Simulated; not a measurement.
## How much do the gradients of Na3Ca3AlAs4 depend on the method?

Cell: a structure deposited in the COD whose atoms were relaxed with PBE, the cell held.

```cif
data_Na3Ca3AlAs4
_symmetry_space_group_name_H-M 'P6_3mc'
_symmetry_Int_Tables_number 186
_cell_length_a 9.3990
_cell_length_b 9.3990
_cell_length_c 7.2100
_cell_angle_alpha 90.000
_cell_angle_beta 90.000
_cell_angle_gamma 120.000
loop_
_atom_site_label
_atom_site_type_symbol
_atom_site_symmetry_multiplicity
_atom_site_Wyckoff_symbol
_atom_site_fract_x
_atom_site_fract_y
_atom_site_fract_z
Na Na 6 c 0.1369 0.8631 0.1724
Ca Ca 6 c 0.5252 0.4748 0.0005
Al Al 2 b 0.3333 0.6667 0.8781
As15 As 6 c 0.1896 0.8104 0.7719
As21 As 2 b 0.3333 0.6667 0.2282
```

One atom of each set is listed.

First run. All values are calculated (DFT, PBE, plane waves and PAW, scalar-relativistic, 420 eV cutoff, Γ-centred 4×4×4 k-points, Fermi–Dirac smearing 0.02 eV), not measured.

| site | V_zz (10²¹ V/m²) | η |
| --- | --- | --- |
| Na | -1.07 | 0.98 |
| Ca | -1.06 | 0.64 |
| Al | 0.94 | 0.00 |
| As15 | 5.30 | 0.51 |
| As21 | 1.98 | 0.00 |

Second run. The same atoms and settings, except that the functional is r2SCAN and the cutoff is 500 eV.

Question: What does the second run give?

Answer: 

```csv
site,V_zz,η,change of V_zz
Na,-1.16,0.96,-0.09
Ca,-1.08,0.72,-0.02
Al,0.94,0.00,0.00
As15,5.73,0.44,+0.43
As21,2.31,0.00,+0.33
```

The largest change of V_zz is on As15, from 5.30 to 5.73. In per cent, |V_zz| changes by +9 on Na, +2 on Ca, 0 on Al, +8 to +17 on As (all sites that start above 0.5).

For the first run: With a gap of 1.0 eV on this mesh, small gradients can still move by 0.1 × 10²¹ V/m² or more as the k-mesh gets denser.
For the second run: With these PAW files V_zz is typically within 2 to 3 % of all-electron values, but misses above 10 % occur on Al.

Of two timed runs behind this (inputs of 22 atoms), the shorter needed 4.7 min of wall time and the longer 5.3 min, on one thread of Intel Xeon Platinum 8259CL (Skylake/Cascade Lake). Launch command: `dft run input.yaml --threads 1 --pin off --max-ram 3072MiB --backend cpu --events-out ev --progress --plain --runs-dir out`. The hosts were shared with other jobs. The program was a development build.
